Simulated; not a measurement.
## Ti: from pressures at one cell to lattice constants

```cif
data_structure
_symmetry_space_group_name_H-M 'Im-3m'
_symmetry_Int_Tables_number 229
_cell_length_a 3.2516
_cell_length_b 3.2516
_cell_length_c 3.2516
_cell_angle_alpha 90.000
_cell_angle_beta 90.000
_cell_angle_gamma 90.000
_cell_volume 34.38
loop_
_atom_site_label
_atom_site_type_symbol
_atom_site_symmetry_multiplicity
_atom_site_Wyckoff_symbol
_atom_site_fract_x
_atom_site_fract_y
_atom_site_fract_z
_atom_site_occupancy
Ti1 Ti 2 a 0.00000 0.00000 0.00000 1
```

The runs use the primitive cell with vectors (-1.626, 1.626, 1.626), (1.626, -1.626, 1.626), (1.626, 1.626, -1.626) Å, to which the k mesh refers.

Structure from Materials Project entry mp-73 (possibly hypothetical), not relaxed further.

All-electron LAPW, scalar-relativistic.

Numerical set-up: a Γ-centred 18×18×18 k mesh, Fermi–Dirac smearing of 0.05 eV, basis error target 1 meV/atom, no spin polarisation.

With r²SCAN, a Birch–Murnaghan fit over five volumes gives V0 = 17.20 Å³/atom, B0 = 111.1 GPa and B0′ = 3.41. At the listed cell (17.19 Å³/atom) the functionals give these pressures:

```tsv
functional	P (GPa)
r²SCAN	0.10
LDA	-8.42
PBEsol	-4.06
PBE	0.42
```

Problem. Taking the stiffness at this cell, B = B0 + B0′P = 111.4 GPa, to hold for all functionals, estimate each one's zero-pressure volume for this shape.

Solution. Murnaghan's form from the cell, V0 = V (1 − B0′P/B)^(−1/B0′), gives LDA 16.07, PBEsol 16.61, PBE 17.26 Å³/atom, against 17.20 for r²SCAN; in length, LDA -2.2 %, PBEsol -1.2 %, PBE +0.1 % from r²SCAN. Each functional's own stiffness differs, by 20 to 30 % at times, and the shifts of volume are uncertain by as much.

Problem. A second PBE run at V/V(cell) = 0.96 gives 5.14 GPa. Use both PBE points to improve its estimate.

Solution. The mean modulus over that step is −ΔP/Δln V = 116 GPa. A Murnaghan curve with the same B0′ through both points has B0 = 106 GPa and V0 = 17.26 Å³/atom, which confirms the first estimate of 17.26.

Run times: 9 timed runs behind this needed 4.5 to 9.6 s of wall time each (median 7.7 s), on one thread of Arm Neoverse V2 or Intel Xeon 6975P-C (Granite Rapids). Launch command: `dft run input.yaml --threads 1 --pin off --max-ram 2048MiB --backend cpu --events-out ev --progress --plain --runs-dir out`. The hosts were shared, so the times are rough. The program was a development build.
